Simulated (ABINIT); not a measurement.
Runs of ABINIT 10.8.3 (patched build) on TiSe2. The structure is trigonal, space group P-3m1 (No. 164). The conventional cell has a = 3.536 Å, b = 3.536 Å, c = 6.004 Å, α = 90.00°, β = 90.00°, γ = 120.00°. Around Se (site symmetry 3m) lie 3 Ti at 2.55 Å. Ti (site symmetry -3m) is surrounded by 6 Se at 2.55 Å. 

| task | level | potentials or basis | k mesh | cutoff (eV) | fine-grid cutoff | gap on the mesh (eV) | pressure (GPa) | largest force (eV/Å) |
| --- | --- | --- | --- | --- | --- | --- | --- | --- |
| band structure | LDA-PZ | JTH PAW LDA v2.0 | 9 × 9 × 5 | 408 | 816.342 eV | none | -4.6 | 0.25 |
| single point | r2SCAN | JTH PAW PBE v2.0 | 7 × 7 × 4 | 490 | 979.61 eV | none | 0.2 | (a) |
| single point | LDA | JTH PAW LDA v2.0 | 7 × 7 × 4 | 408 | 816.342 eV | none | -4.7 | 0.26 |
| single point | PBEsol | JTH PAW PBE v2.0 | 7 × 7 × 4 | 408 | 816.342 eV | none | -2.2 | (b) |
| band structure | RPBE | JTH PAW PBE v2.0 | 9 × 9 × 5 | 408 | 816.342 eV | none | 3.9 | 0.16 |

Alike in all rows: no spin polarisation; cell as given; smearing fermi-dirac 0.05 eV.

Q: Fill in the values left out.

A: (a) 0.13; (b) 0.06.

Caveats: the PAW data sets were made with another functional, which shifts forces and pressure a little (some runs); this functional lacks dispersion, which binds the layers, so the pressure and a relaxed spacing across them are unreliable (some runs).

A k mesh can miss the band edges, and the runs leave out spin-orbit coupling on Se.

A gap of «none» marks a metal or a gap under the smearing width.

Runs at the PBE level aren't shown here.

Wall times with 3 atoms in the input: LDA single point, 20 s; PBEsol single point, 29 s; LDA-PZ band structure, 68 s; RPBE band structure, 85 s; r2SCAN single point, 1.7 min. They ran on one thread of Arm Neoverse V1. Launch command: `abinit run.abi > log 2>&1`. This isn't a like-for-like benchmark. The hosts were shared with other jobs, which can slow a run.
